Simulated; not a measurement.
Ionic part of the dielectric constant of RbBr at 30 GPa, mode by mode

Method: DFT LDA, scalar-relativistic, plane waves, PAW. Cutoff 420 eV, 6×6×6 k-points (Γ-centred), fixed occupations. No spin polarisation. Phonons by linear response, acoustic sum rule imposed.

Symmetry: Pm-3m, No. 221, cubic system. Conventional cell: a = 3.424 Å, b = 3.424 Å, c = 3.424 Å, α = 90.00°, β = 90.00°, γ = 90.00°. Around Rb (site symmetry m-3m) lie 8 Br at 2.97 Å. Br (site symmetry m-3m) is surrounded by 8 Rb at 2.97 Å.

Other phases may be more stable at this pressure. The run warned that the force constants aren't converged on this k mesh, so the frequencies and all that is formed from them are rough.

The primitive cell has V = 40.15 Å³ and ε∞,yy = 4.338. Each polar mode adds Δε = (4.92064×10⁷/V)·S/ν² along y, with S its oscillator strength in e²/amu, ν in cm⁻¹ and V in Å³.

Question: From these modes, find each Δε and ε0,yy.
```tsv
ν (cm⁻¹)	S_yy (e²/amu)
216.8	0.03643
```

Answer:
```csv
ν (cm⁻¹),Δε
216.8,0.95
```

The sum is 0.950, so ε0,yy = 5.29; the run's tensor has 5.29.

Question: Where do the longitudinal modes lie for a wave vector along y?

Answer: At 239 cm⁻¹. The Lyddane–Sachs–Teller product Π(ν_LO/ν_TO)² = 1.22 matches ε0/ε∞ = 1.22.

This CsCl-type form isn't the usual stable structure of the compound at low pressure.

Timing: the LDA phonon run behind this took 6.8 s on one thread (processor not recorded). The program was a development build.
